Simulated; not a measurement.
Li$_{3}$Pb: strain and displacement

```xyz
4
Lattice="0.0000 3.3435 3.3435 3.3435 0.0000 3.3435 3.3435 3.3435 0.0000" Properties=species:S:1:pos:R:3 pbc="T T T"
Li    3.3435    3.3435    3.3435
Li    1.6718    1.6718    1.6718
Li    5.0152    5.0152    5.0152
Pb    0.0000    0.0000    0.0000
```

Atom numbers follow the list: Li1, Li2, Li3, Pb4.

The cell is COD entry 1523128, as deposited and not checked against the literature; nothing was relaxed.

No spin–orbit coupling, which matters for the heavy atoms here.

The calculation used an electronic-structure code, DFT, PBEsol, all-electron LAPW, scalar-relativistic.

Settings: a Γ-centred 11×11×11 k mesh, Fermi–Dirac smearing of 0.05 eV, basis error target 1 meV/atom, no spin polarisation.

The unchanged cell is at -0.79 GPa.

In a metal, stresses and small energies carry noise from the k mesh.

x, y and z are the Cartesian axes of the cell as listed; fractional coordinates follow a strain, and an engineering shear is twice the off-diagonal strain component.

(1) One change gave: energy change under 1 meV/atom; stress change (xx, yy, zz, yz, xz, xy) 0.01, 0.01, 0.01, 0.34, 0.34, 0.34 GPa, compression positive. Which change was it?
A. equal xy, yz and zx engineering shear strains of +2 %
B. equal xy, yz and zx engineering shear strains of -2 %
C. equal xy, yz and zx engineering shear strains of +1 %
D. equal xy, yz and zx engineering shear strains of -1 %

Results:

(1) D. For equal xy, yz and zx engineering shear strains of -2 %: energy change +2 meV/atom; stress change (xx, yy, zz, yz, xz, xy) 0.03, 0.03, 0.03, 0.69, 0.69, 0.69 GPa, compression positive; change of the force on Li3 (-0.013, -0.013, -0.013) eV/Å. For equal xy, yz and zx engineering shear strains of +1 %: energy change under 1 meV/atom; stress change (xx, yy, zz, yz, xz, xy) 0.01, 0.01, 0.01, -0.32, -0.32, -0.32 GPa, compression positive. For equal xy, yz and zx engineering shear strains of +2 %: energy change +2 meV/atom; stress change (xx, yy, zz, yz, xz, xy) 0.03, 0.03, 0.03, -0.62, -0.62, -0.62 GPa, compression positive.

Run times: 5 timed runs behind this (inputs of 4 atoms) took 12 to 48 s of wall time each (median 46 s), on one thread of Arm Neoverse V1 or Intel Xeon 6975P-C (Granite Rapids). Launch command: `dft run input.yaml --threads 1 --pin off --max-ram 4096MiB --backend cpu --events-out ev --progress --plain --runs-dir out`. The hosts were shared with other jobs. The program was a development build.
